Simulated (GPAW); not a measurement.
Runs of GPAW 26.7.0 on Rh. Symmetry: Fm-3m, No. 225, cubic system. The conventional cell has a = 3.796 Å, b = 3.796 Å, c = 3.796 Å, α = 90.00°, β = 90.00°, γ = 90.00°. Around Rh (site symmetry m-3m) lie 12 Rh at 2.68 Å. 

```tsv
task	level	potentials or basis	U	cell	smearing	eigensolver	optimizer	fmax	max steps	convergence	gap on the mesh (eV)	pressure (GPa)	V0 of scaled cells (Å³/atom)	relaxed volume (Å³/atom)	B0 (GPa)
relaxation of cell and atoms	BLYP+D3(BJ)	PAW data sets generated in the run's folder for this functional, pw	-	relaxed	fermi-dirac 0.05 eV	davidson	BFGS	0.01 eV/Å	40	density=1e-05 forces=0.0001	none	0.0	-	(a)	-
band structure	PBEsol	PAW data sets generated in the run's folder for this functional, pw	-	as given	fermi-dirac 0.05 eV	-	-	-	-	-	-	-1.4	-	-	-
band structure	revPBE	the program's PAW data sets (release 1.2.1) made for this functional, pw	-	as given	fermi-dirac 0.05 eV	-	-	-	-	-	-	13.1	-	-	-
relaxation of cell and atoms	RPBE	the program's PAW data sets (release 1.2.1) made for this functional, pw	-	relaxed	fermi-dirac 0.05 eV	-	BFGS	0.05 eV/Å	100	density=1e-05 forces=0.0001	none	0.2	-	14.42	-
relaxation of cell and atoms	LDA	the program's PAW data sets (release 1.2.1) made for this functional, pw	-	relaxed	fermi-dirac 0.05 eV	-	BFGS	0.02 eV/Å	100	density=1e-05 forces=0.0001	none	0.0	-	13.28	-
equation of state	WC	PAW data sets generated in the run's folder for this functional, pw	-	as given	fermi-dirac 0.05 eV	-	-	-	-	-	-	-	13.70	-	286
relaxation of cell and atoms	PBEsol	PAW data sets generated in the run's folder for this functional, pw	-	relaxed	fermi-dirac 0.05 eV	-	LBFGS	0.02 eV/Å	60	density=1e-05 forces=0.0001	none	0.1	-	(b)	-
equation of state	LDA	JTH PAW 2.0, LDA, pw	-	as given	fermi-dirac 0.05 eV	-	-	-	-	-	-	-	13.21	-	320
single point	PBEsol	PAW data sets generated in the run's folder for this functional, pw	-	as given	gaussian 0.02 eV	-	-	-	-	-	none	-1.5	-	-	-
band structure	LDA+U	the program's PAW data sets (release 1.2.1) made for this functional, pw	Rh d U = 1 eV	as given	fermi-dirac 0.05 eV	-	-	-	-	-	-	(c)	-	-	-
```

Alike in all rows: no spin polarisation; k mesh 12 × 12 × 12; cutoff (eV) 600.

Task: Fill in the values left out.

Result: (a) 13.85; (b) 13.60; (c) -10.2.

Caveats: the real-space grid changes only in steps as the cell moves (some runs); pairwise dispersion overbinds metals, which lowers pressure and volume (some runs); the program truncates these outside data sets (some runs); U without spin polarisation on a metal has little footing (some runs); the U is typed as a test and isn't derived for this compound (some runs).

A k mesh can miss the band edges, and the runs leave out spin-orbit coupling on Rh.

A gap of «none» marks a metal or a gap under the smearing width.

Runs at the PBE level aren't shown here.

Time and hardware: 10 timed runs behind this needed 9.4 s to 1.9 min of wall time each (median 16 s), on one thread of Arm Neoverse N1 or Arm Neoverse V2. For example: PBEsol single point, 9.4 s; PBEsol band structure, 13 s; RPBE cell relaxation, 16 s; PBEsol cell relaxation, 16 s; LDA+U band structure, 27 s; WC equation of state, 1.9 min. This isn't a like-for-like benchmark. The hosts were shared with other jobs, which can slow a run.
